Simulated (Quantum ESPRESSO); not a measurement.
## AlRh in Quantum ESPRESSO: the effect of strain

The system is AlRh.

```xyz
2
Lattice="2.9773 0.0000 0.0000 0.0000 2.9773 0.0000 0.0000 0.0000 2.8582" Properties=species:S:1:pos:R:3 pbc="T T T"
Rh    1.4887    1.4887    1.4291
Al    0.0000    0.0000    0.0000
```

The cell comes from a database or a generator and needn't be the stable form of this composition.

Alike in all runs:

- Program: Quantum ESPRESSO 7.5
- Task: relaxation of the atoms
- Functional: PBEsol
- Potentials or basis: GBRV 1.5 PBEsol
- Cutoff: 612 eV
- Density cutoff: 4898 eV
- k mesh: 9 × 9 × 9
- Occupations: fermi-dirac, width 0.05 eV
- Spin: no spin polarisation
- Kind of strain: uniaxial_z
- Mixing beta: 0.5
- Most SCF iterations: 120
- SCF threshold: 4e-10 Ry
- Most ionic steps: 40
- Forc conv thr: 0.0004 Ry/bohr
- Etot conv thr: 1e-05 Ry

Each run relaxes the cell or the atoms first.

```tsv
strain	pressure (GPa)
-0.04	8.5
-0.02	3.4
-0.01	1.1
0	-1.1
0.01	-3.1
0.02	?
0.04	-8.3
```

What does the run with strain 0.02 give?

Pressure -5.0 GPa.

Worked out: A parabola through the other rows of the pressure, of slope -180 GPa per unit of strain there, gives -5.0 GPa, against the run's -5.0.

Caveats: the relaxation stopped at its first step, so nothing moved.

Cost: 7 timed runs behind this (PBEsol relaxation; inputs of 2 atoms) needed 4.1 to 5.9 s of wall time each (median 5.5 s), on 2 MPI ranks of Intel Xeon 6975P-C (Granite Rapids). Launch command: `OMP_NUM_THREADS=1 mpirun -n 2 pw.x -nk 2 -in pw.in > pw.out`. The hosts were shared, so the times are rough.
